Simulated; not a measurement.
Input and command of a plane-wave DFT calculation:

```yaml
crystal:
  lattice:
    - [3.5668730067, 0.0, 0.0]
    - [0.0, 3.5668730067, 0.0]
    - [0.0, 0.0, 3.5668730067]
  atoms:
    - { symbol: Co, position: [0.5, 0.5, 0.0], spin: -0.53 }
    - { symbol: Co, position: [0.5, 0.0, 0.5], spin: -0.53 }
    - { symbol: Co, position: [0.0, 0.5, 0.5], spin: -0.53 }
    - { symbol: W, position: [0.0, 0.0, 0.0], spin: 0.2 }
basis:
  ecutwfc: 500
kpoints:
  mp_grid: { grid: [12, 12, 12] }
hamiltonian:
  xc: r2scan
scf:
  occupations: { method: gaussian, width: 0.1 }
  mixing: { beta: 0.8 }
  max_iter: 120
  lower_state_search: "off"
  initial_density: { chi_scale: 0, normalization: atom }
output:
  forces: true
  stress: true
  eigenvalues: true
  populations: true
magnetization:
  spin_polarized: true
```

```bash
dft run input.yaml --threads 1 --pin off --max-ram 2560MiB --backend cpu --events-out ev --progress --plain --runs-dir out
```

Processor: Intel(R) Xeon(R) Processor @ 2.50GHz (Skylake/Cascade Lake), 1 thread, on a host shared with other jobs.

**Question.** Estimate time, memory and problem size.

**Answer.** About 2.5 min on 1 thread of Intel(R) Xeon(R) Processor @ 2.50GHz (Skylake/Cascade Lake) (shared host), peak memory 0.65 GiB. It solves 41 bands at 84 k points (the mesh reduced by symmetry) with about 1189 plane waves, in 18 SCF iterations.
